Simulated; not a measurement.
# CdO2 (P-3m1): notebook

The runs below take CdO2 through single point, with PBEsol.

Everything below comes from runs of the program. Logs are shortened: lines on timing, memory, paths and dates and some standing lists are left out, and cuts for length are marked.

**1. Starting point**

The structure is trigonal, space group P-3m1 (No. 164). The conventional cell has a = 3.476 Å, b = 3.476 Å, c = 4.148 Å, α = 90.00°, β = 90.00°, γ = 120.00°. Around Cd (site symmetry -3m) lie 6 O at 2.25 Å. Around O (site symmetry 3m) lie 3 Cd at 2.25 Å.

The cell comes from a database or a generator and needn't be the stable form of this composition.

**2. Single point, PBEsol, 13.60 Å³/atom (volume scaled by 0.94)**

The input, input.yaml:

```yaml
crystal:
  lattice:
    - [3.4052662036, 0.0, 0.0]
    - [-1.7026331018, 2.9490470388, 0.0]
    - [0.0, 0.0, 4.0633976275]
  atoms:
    - { symbol: Cd, position: [0.0, 0.0, 0.0] }
    - { symbol: O, position: [0.3333333333, 0.6666666667, 0.244219] }
    - { symbol: O, position: [0.6666666667, 0.3333333333, 0.755781] }
kpoints:
  mp_grid: { grid: [9, 9, 7] }
scf:
  occupations: { method: fermi_dirac, width: 0.05 }
hamiltonian:
  xc: pbesol
  pseudopotentials: { kind: all_electron, lapw: { basis_error: 0.001 } }
output:
  forces: true
  stress: true
  eigenvalues: true
```

Potentials or basis: all-electron LAPW, scalar-relativistic.

Started as:

```sh
$ dft run input.yaml --threads 2 --pin off --max-ram 8192MiB --backend cpu --events-out ev --progress --plain --runs-dir out
```

The program printed:

```text
Warning: RAYON_NUM_THREADS=2 ignored (pool sized by the plan → 2); use --threads N
LAPW: plane waves up to 9.606 Å⁻¹, error target 1.0e-3 eV per atom; small_component_spin mean_spin; O in spheres of 0.978 Å, 8 of its electrons in bands, Dirac shells []; Cd in spheres of 1.225 Å, 30 of its electrons in bands, Dirac shells [] (how accurate: hamiltonian.pseudopotentials.lapw.basis_error, Limitations)
Engine: dft, x86_64-unknown-linux-gnu
Pseudopotentials: kind: all_electron
Pseudopotential: Cd, LAPW, valence charge 30, lapw/all_electron/scalar/gaussian/Cd, Koelling and Harmon's equation, gaussian nucleus
Pseudopotential: O, LAPW, valence charge 8, lapw/all_electron/scalar/gaussian/O, Koelling and Harmon's equation, gaussian nucleus
Functional definition: PBEsol
  exchange = pbesol_x
  correlation = pbesol_c
Crystal: 3 atoms, lattice volume = 40.806 Å³
Basis set: ecut = 351.54122422134213 eV, 601 PW (Γ), exchange–correlation at level 2
Bands: 28, of which v1, the nominal top of the filled ones, is band 23 counted from 1 (22 counted from 0)
Symmetry: 12 space group operations
Space group: P-3m1 (ITA 164), of the structure as read, at distance tolerance 3.4e-5 Å
k-points: 69 of 567
Non-local potential: Cd, projectors of the file, none
Non-local potential: O, projectors of the file, none
Initial density: superposition of atomic densities (chi_scale 0.1, normalization cell, long waves kept (reshape's long-wave potential 0.04 eV rms))
Initial wavefunctions: plane waves of lowest kinetic energy (no species holds an atomic orbital)
Functional: x = pbesol(κ = 0.804, μ = 0.12345679012345678), c = pbesol(β = 0.046)
iter 1 solved again at ethr=1.08e-2 eV; its pass at ethr=1.00e-1 eV (dr2=4.95e0 eV) is discarded
SCF iter   1: F=—  HF=-156245.278184 eV  |F-HF|=—  |Δ(HF+E_count)|=         —  Δρ=8.96e-2  dr2=4.95e0  ethr=1.08e-2  ⟨swp⟩=2.0  Hψ=11811  notcnv=0
preconditioner: auto → LDOS  [metal: Δε(μ)=0.018 eV  Ē_g=14.313 eV  σ=0.050 eV  W_gap=0.09  n_scr=20 (ndim 8)  ℏωp=28.5 eV  f_vac=0.146  D(μ)=3.22/eV (n_scr^D=40)  β→1.0]
SCF iter   2: F=—  HF=-156244.131229 eV  |F-HF|=—  |Δ(HF+E_count)|=    1.15e0  Δρ=4.32e-2  dr2=1.03e0  ethr=1.08e-2  ⟨swp⟩=2.0  Hψ=5452  notcnv=0
SCF iter   3: F=—  HF=-156243.770545 eV  |F-HF|=—  |Δ(HF+E_count)|=   3.61e-1  Δρ=3.40e-2  dr2=7.84e-1  ethr=2.23e-3  ⟨swp⟩=2.0  Hψ=5682  notcnv=0
iter 4 solved again at ethr=1.17e-4 eV; its pass at ethr=1.71e-3 eV (dr2=5.39e-2 eV) is discarded
SCF iter   4: F=—  HF=-156243.448060 eV  |F-HF|=—  |Δ(HF+E_count)|=   3.22e-1  Δρ=9.33e-3  dr2=5.37e-2  ethr=1.17e-4  ⟨swp⟩=2.0  Hψ=9740  notcnv=0  defer=1
SCF iter   5: F=—  HF=-156243.394801 eV  |F-HF|=—  |Δ(HF+E_count)|=         —  Δρ=2.12e-3  dr2=2.50e-3  ethr=1.17e-4  ⟨swp⟩=2.0  Hψ=5933  notcnv=0
the basis was enlarged: its passes take 159.9 KiB over the memory plan, 2 of 2 planned eigensolver slots
SCF iter   6: F=—  HF=-156243.393969 eV  |F-HF|=—  |Δ(HF+E_count)|=   8.32e-4  Δρ=6.30e-4  dr2=1.16e-4  ethr=5.43e-6  ⟨swp⟩=2.0  Hψ=5658  notcnv=0
SCF iter   7: F=—  HF=-156243.394011 eV  |F-HF|=—  |Δ(HF+E_count)|=   4.21e-5  Δρ=2.26e-4  dr2=9.73e-6  ethr=2.51e-7  ⟨swp⟩=3.0  Hψ=6079  notcnv=0
SCF iter   8: F=—  HF=-156243.394004 eV  |F-HF|=—  |Δ(HF+E_count)|=   6.87e-6  Δρ=6.00e-5  dr2=9.29e-7  ethr=2.11e-8  ⟨swp⟩=2.0  Hψ=5658  notcnv=0
SCF iter   9: F=-156243.394005 eV  HF=-156243.394005 eV  |F-HF|=1.23e-7  |Δ(HF+E_count)|=   1.16e-6  Δρ=1.11e-5  dr2=8.73e-8  ethr=2.02e-9  ⟨swp⟩=3.0  Hψ=6007  notcnv=0
SCF 1 converged in 9 iterations: F = -156243.394005 eV  dr2 = 8.73e-8
SCF converged after 9 iterations
Free energy (F): -156243.394005 eV
Harris-Foulkes:  -156243.394005 eV  (|F-HF|=1.23e-7)
Internal energy: -156243.357786 eV  (E = F + TS)
E sigma→0 (E₀):  -156243.375896 eV
Entropy (-TS):   -0.036219 eV (-12.073 meV/atom)
Fermi energy:    7.825042 eV
--- Per-component energies (eV) ---
  E_band       = -6258.337825
  E_kinetic    = 163454.866032
  E_xc         = -4583.660488
  E_electrostatic = -315114.563330  (all electrons and nuclei)
  E_smearing   = -0.036219  (= −TS)
  E_closure    = 0.000000  (closes the sum)
  E_atoms      = -156231.909780  (free atoms, spherical and without spin; not in F)
  Σ components = -156243.394005   (vs F -156243.394005, Δ=0.00e0)
  Basis errors (estimates in eV, not in F): energy 4.5e-4 per atom: plane waves 4.1e-4 (2.4e-4 summed), levels above the bands 1.4e-120, relativity 7.5e-8, radial functions 3.5e-5, core shells 2.8e-7; eigenvalues (radial functions only) 1.7e-5; not estimated: angular momenta, meshes, grids; target (lapw.basis_error) 1.0e-3; muffin-tin radii O 0.978 Å, Cd 1.225 Å
--- Forces (eV/Å), atoms counted from 1 ---
  atom   1  Cd     0.00000000    -0.00000000     0.00000000
  atom   2  O     -0.00000000     0.00000000     0.01794523
  atom   3  O      0.00000000    -0.00000000    -0.01794523
  max |Σ_I F_I| component: 4.63e-18 eV/Å
--- Stress (GPa, compression-positive) ---
       -5.833455       0.000000      -0.000000
       -0.000000      -5.833455      -0.000000
       -0.000000      -0.000000      -6.524476
  P = ⅓ Tr σ = -6.0638 GPa (-60.638 kbar)
--- Band table (eV; the first three rows and the last of 69) ---
  k-point 0: bands = ["-495.8041", "-495.8041", "-380.2961", "-380.2950", "-380.2950", "-380.2631", "-380.2631", "-92.7349", "-53.8214", "-53.8183", "-53.8183", "-9.6597", "-8.0000", "0.2629", "0.2629", "0.6841", "1.4166", "1.4166", "5.5216", "6.7216", "6.7216", "7.7907", "7.7907", "7.8026", "11.2815", "16.2520", "21.7011", "21.7011"]
  k-point 1: bands = ["-495.8041", "-495.8041", "-380.2961", "-380.2950", "-380.2950", "-380.2631", "-380.2631", "-92.7349", "-53.8214", "-53.8183", "-53.8183", "-9.6012", "-8.0754", "0.2668", "0.2668", "0.7498", "1.4118", "1.4118", "5.5390", "6.6672", "6.6672", "7.4778", "7.8557", "7.8557", "11.6753", "16.1293", "21.7235", "21.7235"]
  k-point 2: bands = ["-495.8041", "-495.8041", "-380.2961", "-380.2950", "-380.2950", "-380.2631", "-380.2631", "-92.7349", "-53.8215", "-53.8182", "-53.8182", "-9.4442", "-8.2701", "0.2754", "0.2754", "0.9038", "1.4013", "1.4013", "5.6158", "6.5616", "6.5616", "6.8256", "7.9852", "7.9852", "12.5447", "15.6766", "21.7920", "21.7920"]
  k-point 68: bands = ["-495.8041", "-495.8041", "-380.2961", "-380.2950", "-380.2950", "-380.2631", "-380.2631", "-92.7344", "-53.8252", "-53.8252", "-53.8204", "-8.6478", "-8.6478", "0.9260", "0.9260", "1.4847", "1.4847", "1.4931", "4.1038", "5.0821", "5.0821", "5.5148", "8.1517", "8.1517", "16.2525", "17.2400", "19.6765", "19.6765"]
```

Wall time 6.3 s (2 threads of AMD EPYC 9R45 (Zen 5), shared host); peak memory 0.54 GiB.

Results:

```yaml
Free_energy: -156243.3940 eV
Pressure: -6.1 GPa
Largest_force: 0.018 eV/Å
Band_gap_on_the_k_mesh: none (metal or under the smearing width)
```

**3. Single point, PBEsol, 13.89 Å³/atom (volume scaled by 0.96)**

Changes to input.yaml since step 2:

```diff
@@ -2,5 +2,5 @@
   lattice:
-    - [3.4052662036, 0.0, 0.0]
-    - [-1.7026331018, 2.9490470388, 0.0]
-    - [0.0, 0.0, 4.0633976275]
+    - [3.4292477416, 0.0, 0.0]
+    - [-1.7146238708, 2.96981566, 0.0]
+    - [0.0, 0.0, 4.0920140466]
   atoms:
```

Potentials or basis: all-electron LAPW, scalar-relativistic.

Started as:

```sh
$ dft run input.yaml --threads 2 --pin off --max-ram 8192MiB --backend cpu --events-out ev --progress --plain --runs-dir out
```

Run time: 6.4 s. Hardware: 2 threads of AMD EPYC 9R45 (Zen 5), shared host; peak memory 0.53 GiB.

Results (log left out):

| Quantity | Value |
| --- | --- |
| Free energy | -156243.3564 eV |
| Pressure | -7.8 GPa |
| Largest force | 0.100 eV/Å |
| Band gap on the k mesh | none (metal or under the smearing width) |

**4. Single point, PBEsol, 14.18 Å³/atom (volume scaled by 0.98)**

Changes to input.yaml since step 3:

```diff
@@ -2,5 +2,5 @@
   lattice:
-    - [3.4292477416, 0.0, 0.0]
-    - [-1.7146238708, 2.96981566, 0.0]
-    - [0.0, 0.0, 4.0920140466]
+    - [3.4528984734, 0.0, 0.0]
+    - [-1.7264492367, 2.9902977946, 0.0]
+    - [0.0, 0.0, 4.1202357249]
   atoms:
```

Started as:

```sh
$ dft run input.yaml --threads 2 --pin off --max-ram 8192MiB --backend cpu --events-out ev --progress --plain --runs-dir out
```

Run time: 5.9 s. Hardware: 2 threads of AMD EPYC 9R45 (Zen 5), shared host; peak memory 0.53 GiB.

Results (log left out):

| Property | Result |
| --- | --- |
| Free energy | -156243.3102 eV |
| Pressure | -9.3 GPa |
| Largest force | 0.209 eV/Å |
| Band gap on the k mesh | none (metal or under the smearing width) |

**5. Single point, PBEsol, 14.47 Å³/atom**

Changes to input.yaml since step 4:

```diff
@@ -2,5 +2,5 @@
   lattice:
-    - [3.4528984734, 0.0, 0.0]
-    - [-1.7264492367, 2.9902977946, 0.0]
-    - [0.0, 0.0, 4.1202357249]
+    - [3.4762295762, 0.0, 0.0]
+    - [-1.7381147881, 3.0105031223, 0.0]
+    - [0.0, 0.0, 4.148076]
   atoms:
```

Started as:

```sh
$ dft run input.yaml --threads 2 --pin off --max-ram 8192MiB --backend cpu --events-out ev --progress --plain --runs-dir out
```

Run time: 5.5 s. Hardware: 2 threads of AMD EPYC 9R45 (Zen 5), shared host; peak memory 0.54 GiB.

The run converged. Its results:

```yaml
Free_energy: -156243.2565 eV
Pressure: -10.5 GPa
Largest_force: 0.310 eV/Å
Band_gap_on_the_k_mesh: none (metal or under the smearing width)
```

**6. Single point, PBEsol, 14.76 Å³/atom (volume scaled by 1.02)**

Changes to input.yaml since step 5:

```diff
@@ -2,5 +2,5 @@
   lattice:
-    - [3.4762295762, 0.0, 0.0]
-    - [-1.7381147881, 3.0105031223, 0.0]
-    - [0.0, 0.0, 4.148076]
+    - [3.499251635, 0.0, 0.0]
+    - [-1.7496258175, 3.0304408101, 0.0]
+    - [0.0, 0.0, 4.1755475026]
   atoms:
```

Potentials or basis: all-electron LAPW, scalar-relativistic.

Started as:

```sh
$ dft run input.yaml --threads 2 --pin off --max-ram 8192MiB --backend cpu --events-out ev --progress --plain --runs-dir out
```

Wall time 6.2 s (2 threads of AMD EPYC 9R45 (Zen 5), shared host); peak memory 0.54 GiB.

Results (log left out):

* Free energy: -156243.1963 eV
* Pressure: -11.7 GPa
* Largest force: 0.403 eV/Å
* Band gap on the k mesh: none (metal or under the smearing width)

**7. Single point, PBEsol, 15.05 Å³/atom (volume scaled by 1.04)**

Changes to input.yaml since step 6:

```diff
@@ -2,5 +2,5 @@
   lattice:
-    - [3.499251635, 0.0, 0.0]
-    - [-1.7496258175, 3.0304408101, 0.0]
-    - [0.0, 0.0, 4.1755475026]
+    - [3.521974685, 0.0, 0.0]
+    - [-1.7609873425, 3.0501195486, 0.0]
+    - [0.0, 0.0, 4.2026622072]
   atoms:
```

Started as:

```sh
$ dft run input.yaml --threads 2 --pin off --max-ram 8192MiB --backend cpu --events-out ev --progress --plain --runs-dir out
```

It took 6.3 s on 2 threads of AMD EPYC 9R45 (Zen 5), shared host; peak memory 0.52 GiB.

Results (log left out):

```
Free energy            : -156243.1305 eV
Pressure               : -12.6 GPa
Largest force          : 0.489 eV/Å
Band gap on the k mesh : none (metal or under the smearing width)
```

**8. Single point, PBEsol, 15.34 Å³/atom (volume scaled by 1.06)**

Changes to input.yaml since step 7:

```diff
@@ -2,5 +2,5 @@
   lattice:
-    - [3.521974685, 0.0, 0.0]
-    - [-1.7609873425, 3.0501195486, 0.0]
-    - [0.0, 0.0, 4.2026622072]
+    - [3.5444082496, 0.0, 0.0]
+    - [-1.7722041248, 3.0695475854, 0.0]
+    - [0.0, 0.0, 4.229431478]
   atoms:
```

Started as:

```sh
$ dft run input.yaml --threads 2 --pin off --max-ram 8192MiB --backend cpu --events-out ev --progress --plain --runs-dir out
```

It took 5.7 s on 2 threads of AMD EPYC 9R45 (Zen 5), shared host; peak memory 0.52 GiB.

The run converged. Its results:

```yaml
Free_energy: -156243.0598 eV
Pressure: -13.4 GPa
Largest_force: 0.568 eV/Å
Band_gap_on_the_k_mesh: none (metal or under the smearing width)
```
